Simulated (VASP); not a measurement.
# TiPbO3 (P4mm) in VASP: a series of runs, part 2 of 2

VASP 6.6.1.

### 3 Single point, RPBE

This run uses another cell than the first one, of 15.00 Å³/atom.

File INCAR:

```
ALGO     = Normal         # electronic algorithm
EDIFF    = 1E-6           # SCF threshold, eV
ENCUT    = 600            # plane-wave cutoff, eV
GGA      = RP             # functional
GGA_COMPAT= False        
ISIF     = 2              # what is computed and relaxed
ISMEAR   = -1             # smearing method
LASPH    = True           # aspherical terms in the spheres
LCHARG   = True           # write CHGCAR
LELF     = True           # ELF
LREAL    = False          # projectors in reciprocal space
LVHAR    = True         
LWAVE    = False          # write WAVECAR
NBANDS   = 30             # bands
NELM     = 120            # most SCF steps
PREC     = Accurate       # precision mode
SIGMA    = 0.05           # smearing width, eV
```

File KPOINTS:

```
k-points
0
Gamma
  7 7 7
```

File POSCAR:

```
TiPbO3
1.0
    3.8668189935      0.0000000000      0.0000000000
    0.0000000000      3.8668189935      0.0000000000
    0.0000000000      0.0000000000      5.0163774059
Ti Pb O
1 1 3
Direct
    0.5000000000      0.5000000000      0.5140090130
    0.0000000000      0.0000000000     -0.0598906389
    0.5000000000      0.5000000000      0.1689463027
    0.5000000000      0.0000000000      0.6290676616
    0.0000000000      0.5000000000      0.6290676616
```

Potentials or basis: VASP PAW PBE potentials, release 64 (Ti_sv, Pb_d, O).

The run is started by

```sh
> cat potpaw_PBE.64/Ti_sv/POTCAR potpaw_PBE.64/Pb_d/POTCAR potpaw_PBE.64/O/POTCAR > POTCAR
> mpirun -np 1 vasp_std > vasp.out
```

OUTCAR:

```text
EDIFF = 1E-6
   ENCUT = 600
   GGA = RP
   ISIF = 2
   ISMEAR = -1
   LASPH = True
   LREAL = False
   NELM = 120
   PREC = Accurate

 ion  position               nearest neighbor table
   1  0.500  0.500  0.514-   3 1.73   4 2.02   5 2.02   4 2.02   5 2.02   2 3.47   2 3.47   2 3.47
                             2 3.47
   2  0.000  0.000  0.940-   4 2.48   5 2.48   5 2.48   4 2.48   3 2.97   3 2.97   3 2.97   3 2.97
                             1 3.47   1 3.47   1 3.47   1 3.47
   3  0.500  0.500  0.169-   1 1.73   2 2.97   2 2.97   2 2.97   2 2.97
   4  0.500  0.000  0.629-   1 2.02   1 2.02   2 2.48   2 2.48
   5  0.000  0.500  0.629-   1 2.02   1 2.02   2 2.48   2 2.48

  LATTYP: Found a simple tetragonal cell.
 ALAT       =     3.8668189935
 C/A-ratio  =     1.2972878778

  Lattice vectors:

 A1 = (   3.8668189935,   0.0000000000,   0.0000000000)
 A2 = (   0.0000000000,   3.8668189935,   0.0000000000)
 A3 = (   0.0000000000,   0.0000000000,   5.0163774059)

Analysis of symmetry for initial positions (statically):
=====================================================================
 Subroutine PRICEL returns:
 Original cell was already a primitive cell.

 Routine SETGRP: Setting up the symmetry group for a
 simple tetragonal supercell.

 Subroutine GETGRP returns: Found  8 space group operations
 (whereof  8 operations were pure point group operations)
 out of a pool of 16 trial point group operations.

The static configuration has the point symmetry C_4v.

Analysis of symmetry for dynamics (positions and initial velocities):
=====================================================================
 Subroutine PRICEL returns:
 Original cell was already a primitive cell.

 Routine SETGRP: Setting up the symmetry group for a
 simple tetragonal supercell.

 Subroutine GETGRP returns: Found  8 space group operations
[... 122 lines left out ...]
   EMIN   =  10.00;   EMAX   =-10.00  energy-range for DOS
   EFERMI =   0.00;   METHOD = LEGACY
   ISMEAR =    -1;   SIGMA  =   0.05  broadening in eV -4-tet -1-fermi 0-gaus
   EFERMI_NEDOS =   21; number of points for ismear=-14 and -15
   IALGO  =     38    algorithm
   IMIX   =      4    mixing-type and parameters
     AMIX     =   0.40;   BMIX     =  1.00
     AMIX_MAG =   1.60;   BMIX_MAG =  1.00
  volume/ion in A,a.u.               =      15.00       101.23
  Fermi-wavevector in a.u.,A,eV,Ry     =   1.370439  2.589754 25.553149  1.878103
  Thomas-Fermi vector in A             =   2.496225
   LORBIT       =      0    0 simple, 1 ext, 2 COOP (PROOUT), +10 PAW based schemes
   GGA     = RP    functional components
   LHFCALC =     F    Hartree Fock is set to
   AEXX    =    0.0000 exact exchange contribution
   IVDW    =     0    specifies the selected vdW correction
   LEPSILON=     F    determine dielectric tensor
   LRPA    =     F    only Hartree local field effects (RPA)
 non-spin polarized calculation
  energy-cutoff  :      600.00
  volume of cell :       75.01
 maximum number of plane-waves:      2520
 NGX is ok and might be reduce to    32
   NGX = 15   NGY = 15   NGZ = 21

 number of electron      44.0000000 magnetization

 Free energy of the ion-electron system (eV)
  ---------------------------------------------------
  ext. energy  EPLUGINS =         0.00000000
  ---------------------------------------------------
  free energy    TOTEN  =       -36.02983788 eV

  energy without entropy =      -36.02983788  energy(sigma->0) =      -36.02983788

 E-fermi :   5.2970     XC(G=0): -10.0078

 val. band max:        4.3185516232   @ k =   0.4286   0.0000   0.0000
 cond. band min:       6.5355502849   @ k =   0.0000   0.0000   0.4286
 fundamental gap:      2.2169986618
 Fermi energy:         5.2969947174

 k-point     1 :       0.0000    0.0000    0.0000
  band No.  band energies     occupation
      1     -52.3611      2.00000
      2     -28.6993      2.00000
      3     -28.4986      2.00000
      4     -28.4986      2.00000
      5     -13.3394      2.00000
      6     -12.5022      2.00000
[... 781 lines left out ...]
     29      10.1762      0.00000
     30      11.0839      0.00000

 [... further k-points ...]
[... 5 lines left out ...]
  --------------------------------------------------------------------------------------
  -------------------------------------------------------------------------------------
  Total        0.0069823      0.0069823      0.1632918      0.0000000      0.0000000      0.0000000
  in kB        0.1491466      0.1491466      3.4880053      0.0000000      0.0000000      0.0000000
  external PRESSURE =       1.2620995 kB  Pullay stress =       0.0000000 kB

 VOLUME and BASIS-vectors are now :
 -----------------------------------------------------------------------------
  energy-cutoff  :      600.00
  volume of cell :       75.01
      direct lattice vectors                 reciprocal lattice vectors
     3.866818993  0.000000000  0.000000000     0.258610502  0.000000000  0.000000000
     0.000000000  3.866818993  0.000000000     0.000000000  0.258610502  0.000000000
     0.000000000  0.000000000  5.016377406     0.000000000  0.000000000  0.199347043

 POSITION                                       TOTAL-FORCE (eV/Angst)
 -----------------------------------------------------------------------------------
      1.93341      1.93341      2.57846        -0.000000      0.000000      0.114568
      0.00000      0.00000      4.71594        -0.000000     -0.000000      0.012867
      1.93341      1.93341      0.84750        -0.000000     -0.000000     -0.144302
      1.93341      0.00000      3.15564         0.000000     -0.000000      0.008434
      0.00000      1.93341      3.15564         0.000000     -0.000000      0.008434
 -----------------------------------------------------------------------------------
    total drift:                                0.000000     -0.000000      0.000584

  FREE ENERGIE OF THE ION-ELECTRON SYSTEM (eV)
  ---------------------------------------------------
  free  energy   TOTEN  =       -36.0298378780 eV

  energy  without entropy=      -36.0298378779  energy(sigma->0) =      -36.02983788
```

OSZICAR:

```text
N       E                     dE             d eps       ncg     rms          rms(c)
DAV:   1     0.608322704884E+03    0.60832E+03   -0.23188E+04  2400   0.190E+03
DAV:   2     0.465317244270E+02   -0.56179E+03   -0.52830E+03  2526   0.528E+02
DAV:   3    -0.412308994348E+02   -0.87763E+02   -0.85846E+02  3598   0.204E+02
DAV:   4    -0.461392520403E+02   -0.49084E+01   -0.48995E+01  3410   0.436E+01
DAV:   5    -0.463981406584E+02   -0.25889E+00   -0.25879E+00  3440   0.827E+00    0.239E+01
DAV:   6    -0.372345927180E+02    0.91635E+01   -0.48693E+01  3608   0.663E+01    0.130E+01
DAV:   7    -0.364682835335E+02    0.76631E+00   -0.20461E+01  3052   0.378E+01    0.875E+00
DAV:   8    -0.361090765555E+02    0.35921E+00   -0.97624E-01  2476   0.960E+00    0.467E+00
DAV:   9    -0.360806202128E+02    0.28456E-01   -0.95868E-01  3446   0.925E+00    0.240E+00
DAV:  10    -0.360475739697E+02    0.33046E-01   -0.16089E-01  3032   0.316E+00    0.139E+00
DAV:  11    -0.360328648560E+02    0.14709E-01   -0.44858E-02  3388   0.160E+00    0.645E-01
DAV:  12    -0.360295943647E+02    0.32705E-02   -0.16495E-02  2742   0.129E+00    0.944E-02
DAV:  13    -0.360297741209E+02   -0.17976E-03   -0.20497E-03  2728   0.342E-01    0.428E-02
DAV:  14    -0.360298730292E+02   -0.98908E-04   -0.46569E-04  3328   0.204E-01    0.596E-02
DAV:  15    -0.360298488885E+02    0.24141E-04   -0.38675E-04  3582   0.178E-01    0.355E-02
DAV:  16    -0.360298370087E+02    0.11880E-04   -0.79870E-05  2578   0.892E-02    0.762E-03
DAV:  17    -0.360298378780E+02   -0.86925E-06   -0.50258E-06  2584   0.226E-02
   1 F= -.36029838E+02 E0= -.36029838E+02  d E =-.103563E-09
```

stdout:

```text
POSCAR found type information on POSCAR TiPbO
 POSCAR found :  3 types and       5 ions
 scaLAPACK will be used
 -----------------------------------------------------------------------------
|                                                                             |
|                                                                             |
|     You enforced a specific xc type in the INCAR file but a different       |
|     I HOPE YOU KNOW WHAT YOU ARE DOING!                                     |
|                                                                             |
 -----------------------------------------------------------------------------

 LDA part: xc-table for (Slater+PW92), standard interpolation
 POSCAR, INCAR and KPOINTS ok, starting setup
 FFT: planning ... GRIDC
 FFT: planning ... GRID_SOFT
 FFT: planning ... GRID
 WAVECAR not read
 entering main loop
```

Run time: 1.7 min. Hardware: 1 thread of AMD EPYC 7R43 (Zen 3), shared host; peak memory 0.22 GiB.

Results:

```yaml
Free_energy: -36.0298 eV
Pressure: 0.1 GPa
Largest_force: 0.144 eV/Å
Band_gap_on_the_k_mesh: 2.22 eV (least direct gap 3.04 eV)
```

Forces in eV/Å, atoms in the order of the input:
```
Ti   0.000  0.000  0.115
Pb   0.000  0.000  0.013
O    0.000  0.000 -0.144
O    0.000  0.000  0.008
O    0.000  0.000  0.008
```

Caveat: the PAW data sets were made with another functional, which shifts forces and pressure a little; spin-orbit coupling is left out, which moves the levels of the heavy elements. RPBE gaps usually lie below the measured ones, often by a third to a half.

### 4 Relaxation of cell and atoms, PBE+D4

This run uses another cell than the first one, of 12.62 Å³/atom.

File INCAR:

```
PREC = Accurate
ENCUT = 600
EDIFF = 1E-7
ISMEAR = -1
SIGMA = 0.05
LREAL = F
LASPH = T
NELM = 120
ALGO = Normal
ISIF = 3
LWAVE = F
LCHARG = F
GGA = PE
IVDW = 13
IBRION = 2
NSW = 80
EDIFFG = -0.01
GGA_COMPAT = F
NELMIN = 4
```

File KPOINTS:

```
Automatic mesh
0
Gamma
  7 7 7
```

File POSCAR:

```
TiPbO3
1.0
    3.8992000000      0.0000000000      0.0000000000
    0.0000000000      3.8992000000      0.0000000000
    0.0000000000      0.0000000000      4.1499000000
Ti Pb O
1 1 3
Direct
    0.5000000000      0.5000000000      0.5382000000
    0.0000000000      0.0000000000      0.0000000000
    0.5000000000      0.5000000000      0.1130000000
    0.5000000000      0.0000000000      0.6150000000
    0.0000000000      0.5000000000      0.6150000000
```

The run is started by

```sh
> cat potpaw_PBE.64/Ti_sv/POTCAR potpaw_PBE.64/Pb_d/POTCAR potpaw_PBE.64/O/POTCAR > POTCAR
> mpirun -np 1 vasp_std > vasp.out
```

Run time: 21 min. Hardware: 1 thread of AMD EPYC 7R43 (Zen 3), shared host; peak memory 0.22 GiB.

Results (log left out):

```yaml
Free_energy: -39.1461 eV
Relaxed_volume: 13.26 Å³/atom
Relaxed_cell: a = 3.860 Å, b = 3.860 Å, c = 4.451 Å, α = 90.00°, β = 90.00°, γ = 90.00°
Space_group_after_relaxing_to_0.1_Å: P4mm (No. 99)
Energy_gained_by_relaxing: 3.2 meV/atom
Ionic_steps: 29
Pressure_after_relaxing: 0.0 GPa
Largest_force_after_relaxing: 0.005 eV/Å
Band_gap_on_the_k_mesh: 1.99 eV (least direct gap 2.86 eV)
Dispersion_energy_per_atom: -0.251 eV
```

Forces on the atoms (eV/Å):
```
Ti   0.000  0.000 -0.002
Pb   0.000  0.000  0.005
O    0.000  0.000 -0.002
O    0.000  0.000 -0.001
O    0.000  0.000 -0.001
```

The path:
```
step  energy change (eV)  largest force (eV/Å)  pressure (GPa)  volume (Å³)
   1              0.0000                0.3049            2.41        63.09
   2              0.0060                0.5589           -2.85        64.84
   3             -0.0073                0.1427            0.08        63.82
   4             -0.0085                0.0244           -0.13        63.97
   5             -0.0087                0.0346           -0.22        64.05
   6             -0.0096                0.0283           -0.07        64.01
   7             -0.0099                0.0489            0.11        63.97
   8             -0.0101                0.0484            0.00        64.05
   9             -0.0105                0.1045           -0.32        64.26
  10             -0.0105                0.1307           -0.45        64.35
  11             -0.0105                0.1301           -0.44        64.36
  12             -0.0107                0.1282           -0.44        64.38
  13             -0.0109                0.1242           -0.43        64.42
  14             -0.0113                0.1153           -0.41        64.50
  15             -0.0121                0.0959           -0.36        64.67
  16             -0.0134                0.0490           -0.23        65.01
  17             -0.0142                0.1820            0.17        65.66
  18             -0.0143                0.1220            0.04        65.47
  19             -0.0148                0.0637            0.04        65.68
  20             -0.0150                0.0458            0.04        65.80
  21             -0.0150                0.0740            0.04        66.04
  22             -0.0151                0.0545            0.04        65.94
  23             -0.0153                0.0443            0.05        66.02
  24             -0.0156                0.0312            0.05        66.18
  25             -0.0155                0.0693            0.06        66.49
  26             -0.0157                0.0221            0.05        66.29
  27             -0.0157                0.0254           -0.08        66.33
  28             -0.0157                0.0200           -0.05        66.32
  29             -0.0158                0.0052           -0.04        66.32
```

Final structure:
```
CELL_PARAMETERS angstrom
3.85995 0.00000 0.00000
0.00000 3.85995 0.00000
0.00000 0.00000 4.45099
ATOMIC_POSITIONS crystal
Ti 0.50000 0.50000 0.52510
Pb 0.00000 0.00000 0.98178
O 0.50000 0.50000 0.13051
O 0.50000 0.00000 0.62191
O 0.00000 0.50000 0.62191
```

Levels at points of the mesh, in eV from the valence-band top:
```
           k point  band 19  band 20  band 21  band 22  band 23  band 24  band 25  band 26
(0.00, 0.00, 0.00)    -2.10    -1.89    -1.12    -1.12     2.00     3.51     3.51     4.52
```

Caveat: spin-orbit coupling is left out, which moves the levels of the heavy elements. A k mesh can miss the band edges.

### 5 Relaxation of cell and atoms, RPBE

This run uses another cell than the first one, of 12.62 Å³/atom.

File INCAR:

```
PREC = Accurate ; ENCUT = 600
EDIFF = 1E-7 ; ISMEAR = -1
SIGMA = 0.05 ; LREAL = F
LASPH = T ; NELM = 120
ALGO = Normal ; ISIF = 3
LWAVE = F ; LCHARG = F
GGA = RP ; IBRION = 2
NSW = 80 ; EDIFFG = -0.01
GGA_COMPAT = F ; NELMIN = 4
```

KPOINTS is that of step 4.

POSCAR is that of step 4.

The run is started by

```sh
> cat potpaw_PBE.64/Ti_sv/POTCAR potpaw_PBE.64/Pb_d/POTCAR potpaw_PBE.64/O/POTCAR > POTCAR
> mpirun -np 1 vasp_std > vasp.out
```

Run time: 30 min. Hardware: 1 thread of AMD EPYC 7R43 (Zen 3), shared host; peak memory 0.22 GiB.

It converged, with:

```
Free energy                           : -36.0030 eV
Relaxed volume                        : 14.78 Å³/atom
Relaxed cell                          : a = 3.873 Å, b = 3.873 Å, c = 4.925 Å, α = 90.00°, β = 90.00°, γ = 90.00°
Space group after relaxing (to 0.1 Å) : P4mm (No. 99)
Energy gained by relaxing             : 52.7 meV/atom
Ionic steps                           : 38
Pressure after relaxing               : 0.0 GPa
Largest force after relaxing          : 0.010 eV/Å
Band gap on the k mesh                : 2.17 eV (least direct gap 3.06 eV)
```

Forces in eV/Å, atoms in the order of the input:
```
Ti   0.000  0.000  0.009
Pb   0.000  0.000 -0.010
O    0.000  0.000 -0.009
O    0.000  0.000  0.005
O    0.000  0.000  0.005
```

The path:
```csv
step,energy change (eV),largest force (eV/Å),pressure (GPa),volume (Å³)
1,0.0000,0.4277,9.62,63.09
2,0.0048,1.4494,-7.33,70.27
3,-0.0991,0.6161,0.33,66.48
4,-0.1142,0.2769,0.00,67.25
5,-0.1142,0.2836,-0.01,67.28
6,-0.1281,0.2847,0.00,67.66
7,-0.1649,0.2841,0.30,68.79
8,-0.2121,0.8908,1.77,70.94
9,-0.0177,4.1651,7.08,74.79
10,-0.1935,1.7531,3.44,71.56
11,-0.1957,1.7298,3.38,71.64
12,-0.2021,1.6606,3.22,71.88
13,-0.2133,1.5277,2.90,72.35
14,-0.2293,1.2797,2.32,73.30
15,-0.2343,0.8497,1.30,75.14
16,-0.2365,0.9844,1.63,74.58
17,-0.2407,0.8774,1.43,74.50
18,-0.2501,0.5756,0.87,74.28
19,-0.2554,0.3426,-0.19,73.82
20,-0.2557,0.2755,-0.03,73.89
21,-0.2569,0.2333,-0.04,73.88
22,-0.2598,0.1493,-0.05,73.84
23,-0.2621,0.1527,-0.09,73.77
24,-0.2629,0.0314,-0.21,73.72
25,-0.2629,0.0445,-0.22,73.72
26,-0.2631,0.0260,-0.03,73.63
27,-0.2631,0.0106,0.12,73.56
28,-0.2632,0.0197,0.10,73.57
29,-0.2633,0.0421,0.05,73.62
30,-0.2633,0.0865,-0.05,73.72
31,-0.2634,0.0634,0.00,73.67
32,-0.2634,0.0397,0.03,73.68
33,-0.2635,0.0281,0.06,73.70
34,-0.2635,0.0281,0.04,73.72
35,-0.2635,0.0274,0.00,73.78
36,-0.2636,0.0264,-0.09,73.91
37,-0.2636,0.0149,-0.01,73.90
38,-0.2636,0.0095,0.03,73.89
```

Final structure:
```
CELL_PARAMETERS angstrom
3.87345 0.00000 0.00000
0.00000 3.87345 0.00000
0.00000 0.00000 4.92487
ATOMIC_POSITIONS crystal
Ti 0.50000 0.50000 0.51529
Pb 0.00000 0.00000 0.94682
O 0.50000 0.50000 0.16225
O 0.50000 0.00000 0.62842
O 0.00000 0.50000 0.62842
```

Levels at points of the mesh, in eV from the valence-band top:
| k point | band 20 | band 21 | band 22 | band 23 | band 24 | band 25 |
| --- | --- | --- | --- | --- | --- | --- |
| (0.00, 0.00, 0.00) | -1.91 | -0.94 | -0.94 | 2.17 | 4.06 | 4.06 |

Caveat: the volume moved by over 15 % at a fixed basis, so the end points are rough; the PAW data sets were made with another functional, which shifts forces and pressure a little; spin-orbit coupling is left out, which moves the levels of the heavy elements. Zero-point motion and thermal expansion aren't in these numbers.

### 6 The runs side by side

| task | level | cell | gap on the mesh (eV) | pressure (GPa) | relaxed volume (Å³/atom) | largest force (eV/Å) |
| --- | --- | --- | --- | --- | --- | --- |
| single point | PBE+D4 | a = 3.851, b = 3.851, c = 4.500 Å, 5 atoms, atomic positions A | 2.02 | 0.2 | - | 0.14 |
| single point | RPBE | a = 3.867, b = 3.867, c = 5.016 Å, 5 atoms, atomic positions B | 2.22 | 0.1 | - | 0.14 |
| relaxation of cell and atoms | PBE+D4 | relaxed from a = 3.899, b = 3.899, c = 4.150 Å, 5 atoms, atomic positions C | 1.99 | 0.0 | 13.26 | 0.01 |
| relaxation of cell and atoms | RPBE | relaxed from a = 3.899, b = 3.899, c = 4.150 Å, 5 atoms, atomic positions C | 2.17 | 0.0 | 14.78 | 0.01 |

Alike in all rows: potentials or basis VASP PAW PBE potentials, release 64 (Ti_sv, Pb_d, O); no spin polarisation; k mesh 7 × 7 × 7; cutoff (eV) 600; smearing fermi-dirac 0.05 eV.

Caveats: spin-orbit coupling is left out, which moves the levels of the heavy elements; the PAW data sets were made with another functional, which shifts forces and pressure a little (at least some runs); the volume moved by over 15 % at a fixed basis, so the end points are rough (at least some runs).

Absolute energies hang on the potentials; compare differences alone.
